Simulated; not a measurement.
YN, 2 atoms in the cell. Symmetry: Fm-3m, No. 225, cubic system. Conventional cell: a = 4.877 Å, b = 4.877 Å, c = 4.877 Å, α = 90.00°, β = 90.00°, γ = 90.00°. Y (site symmetry m-3m) is surrounded by 6 N at 2.44 Å. N (site symmetry m-3m) has 6 Y at 2.44 Å as nearest neighbours. 

| Property | Result |
| --- | --- |
| Program | unnamed code |
| Task | single point |
| Functional | PBE |
| Potentials or basis | all-electron LAPW, scalar-relativistic |
| Cutoff | 227 eV (chosen from the basis error) |
| Basis error allowed | 0.002 eV/atom |
| k mesh | 6 × 6 × 6 |
| Occupations | fermi-dirac, width 0.04 eV |
| Spin | no spin polarisation |

Potentials or basis: all-electron LAPW, scalar-relativistic.

Run with:

```console
$ dft run input.yaml --threads 1 --pin off --max-ram 2560MiB --backend cpu --events-out ev --progress --plain --runs-dir out
```

Hardware: 1 thread of Intel(R) Xeon(R) Platinum 8259CL CPU @ 2.50GHz (Skylake/Cascade Lake), with other jobs on the host.

Problem. Estimate the wall time of this run.

Solution. Run time: 3.8 s on 1 thread of Intel(R) Xeon(R) Platinum 8259CL CPU @ 2.50GHz (Skylake/Cascade Lake), with other jobs on the host, peak memory 0.39 GiB. Counts: scf iterations 9, plane waves 229, k points 16, bands 22.
